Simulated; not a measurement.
Runs of the program on C. The structure is monoclinic, space group C2/m (No. 12). The conventional cell has a = 4.255 Å, b = 2.457 Å, c = 3.765 Å, α = 90.00°, β = 111.49°, γ = 90.00°. C (site symmetry m) is surrounded by 3 C at 1.42 Å. This is a stacking variant of graphite.

```tsv
task	level	cell	k mesh	cutoff (eV)	smearing	atoms under strain	points for each segment of the path	gap on the mesh (eV)	pressure (GPa)	relaxed volume (Å³/atom)
elastic constants	LDA	as given	10 × 10 × 6	420	fixed	relaxed	-	1.35	-4.1	-
relaxation of cell and atoms	revPBE	relaxed	13 × 13 × 8	420	fermi-dirac 0.05 eV	-	-	(b)	0.0	(a)
band structure	BLYP	as given	13 × 13 × 8	420	fermi-dirac 0.05 eV	-	14	-	6.4	-
band structure	r2SCAN	as given	13 × 13 × 8	500	fermi-dirac 0.05 eV	-	14	-	-0.2	-
relaxation of cell and atoms	BLYP+D4	relaxed	13 × 13 × 8	420	fermi-dirac 0.05 eV	-	-	0.54	0.0	(c)
relaxation of cell and atoms	BLYP+D3(BJ)	relaxed	13 × 13 × 8	420	fermi-dirac 0.05 eV	-	-	0.61	0.0	8.67
```

Alike in all rows: potentials or basis built-in PAW; no spin polarisation.

Question: Estimate the missing entries.

Answer: (a) 13.60; (b) 1.49; (c) 8.45.

Caveats: the PAW data sets come from PBE, with cores solved anew for the run's functional, which leaves a small shift of forces and pressure; odd divisions of the mesh miss points on the zone boundary, where band edges often lie, so the gap on the mesh can be too wide (some runs); the plane-wave basis is chosen anew once the cell has moved, so the energies of steps on either side of that aren't comparable (some runs); the cell is more than 3 GPa from zero pressure, which shifts response properties (some runs); the volume moved by over 15 % (some runs); this functional lacks dispersion, which binds the layers, so the pressure and a relaxed spacing across them are unreliable, and here the layers came unbound (some runs); this functional lacks dispersion, which binds the layers, so the pressure and a relaxed spacing across them are unreliable (some runs).

A k mesh can miss the band edges.

Runs at the PBE level aren't shown here.

Wall times with 2 atoms in the input: BLYP band structure, 5.9 s; r2SCAN band structure, 13 s; BLYP+D3(BJ) cell relaxation, 50 s; BLYP+D4 cell relaxation, 60 s; LDA elastic-constant run, 75 s; revPBE cell relaxation, 3 min. They ran on 2 threads of Intel Xeon at 2.5 GHz (Skylake/Cascade Lake). Launch command: `dft run input.yaml --threads 2 --pin off --max-ram 5632MiB --backend cpu --events-out ev --progress --plain --runs-dir out`. The times give a sense of scale, and aren't a controlled comparison. The hosts were shared with other jobs. The program was a development build.
